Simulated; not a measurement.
Crystal: NaFeO2.

```
CELL_PARAMETERS angstrom
1.50900 0.87122 5.33705
-1.50900 0.87122 5.33705
0.00000 -1.74245 5.33705
ATOMIC_POSITIONS crystal
Fe 0.50000 0.50000 0.50000
Na 0.00000 0.00000 0.00000
O 0.23486 0.23486 0.23486
O 0.76514 0.76514 0.76514
```

The cell is a database's computed one.

```yaml
Program: an electronic-structure code
Task: relaxation of cell and atoms
Functional: revPBE
Dispersion: D3(BJ)
Potentials_or_basis: built-in PAW
Cutoff: "420 eV (not typed: the program's choice for these potentials)"
k_mesh: 10 × 10 × 10
Occupations: fermi-dirac, width 0.05 eV
Spin: collinear spin, ferromagnetic start
Starting_moments: "[3.0, 0.0, 0.0, 0.0] μB"
```

At the start: volume 10.52 Å³/atom.

Task: Where does the relaxation end?

Result: It ends after 7 steps and the volume is 10.73 Å³/atom (+2.0 %); space group R-3m (No. 166, to 0.05 Å); moment 4.94 μB per cell.

The path:
```
step  energy change (eV)  largest force (eV/Å)  volume (Å³)
   1              0.0000                0.2419        42.10
   2             -0.0061                0.0746        42.51
   3             -0.0065                0.0036        42.88
   4             -0.0065                0.0010        42.89
   5             -0.0094                0.0015        42.89
   6             -0.0093                0.0001        42.93
   7             -0.0094                0.0001        42.93
```

Final structure:
```
Fe Na O
1.0
     1.51700    0.87584    5.38489
    -1.51700    0.87584    5.38489
     0.00000   -1.75169    5.38489
Fe Na O
1 1 2
Direct
  0.50000 0.50000 0.50000
  0.00000 0.00000 0.00000
  0.23525 0.23525 0.23525
  0.76475 0.76475 0.76475
```

Caveat: the plane-wave basis is chosen anew once the cell has moved, so the energies of steps on either side of that aren't comparable; the pressure holds a Pulay correction of +0.5 GPa for the finite cutoff; a cell with one magnetic atom can't hold antiferromagnetic order, which such compounds often take; pairwise dispersion overbinds metals, which lowers pressure and volume; the PAW data sets come from PBE, with cores solved anew for the run's functional, which leaves a small shift of forces and pressure.

Run time: the revPBE+D3(BJ) cell relaxation behind this (4 atoms in its input) took 57 s on 2 threads of Arm Neoverse V1, with a peak memory of 0.49 GiB. Launch command: `dft run input.yaml --threads 2 --pin off --max-ram 5632MiB --backend cpu --events-out ev --progress --plain --runs-dir out`. The host was shared, and the program was a development build.
